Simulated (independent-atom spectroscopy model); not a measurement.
# InAgO₂: X-ray fluorescence

Material: InAgO₂, density 7.228 g/cm³ (from a cell in the Crystallography Open Database). Simulated primary fluorescence of a thick homogeneous sample (Sherman equation, xraylib cascade cross sections); no secondary enhancement or detector response. Only a fixed set of main lines is modelled (Kα, Kβ; from Sc Lℓ, Lη, Lα, Lβ1-4,6,15, Lγ1-3; from Gd Mα and Mβ, which are rough), and Siegbahn partners within 80 eV are merged at their weighted mean. Lines under 1 keV or 0.3 % are left out.

Conditions: 30 keV photons, incidence 60°, take-off 40° from the surface.

```
energy (keV)  assignment  relative intensity  depth (μm)
       2.984    Ag Lα1,2                0.44         1.7
       3.286    In Lα1,2                0.70         2.1
      21.990      Ag Kα2                41.9          23
      22.163      Ag Kα1                79.7          24
      24.002      In Kα2                53.0          25
      24.210      In Kα1               100.0          25
      24.932    Ag Kβ1,3                23.9          26
      25.456      Ag Kβ2                 4.1          26
      27.263    In Kβ1,3                20.0          18
      27.862      In Kβ2                 3.8          19
```

The depth is the 1/e sampling depth of each line in this geometry.

Q: How do the shares of the listed intensity compare with the atomic fractions?

A: In: 54.2 % of the intensity, 25.0 % of the atoms; Ag: 45.8 % of the intensity, 25.0 % of the atoms. Excitation, fluorescence yield and absorption in the matrix differ from line to line. No peak is listed for O (not excited, outside the range or under the cut).
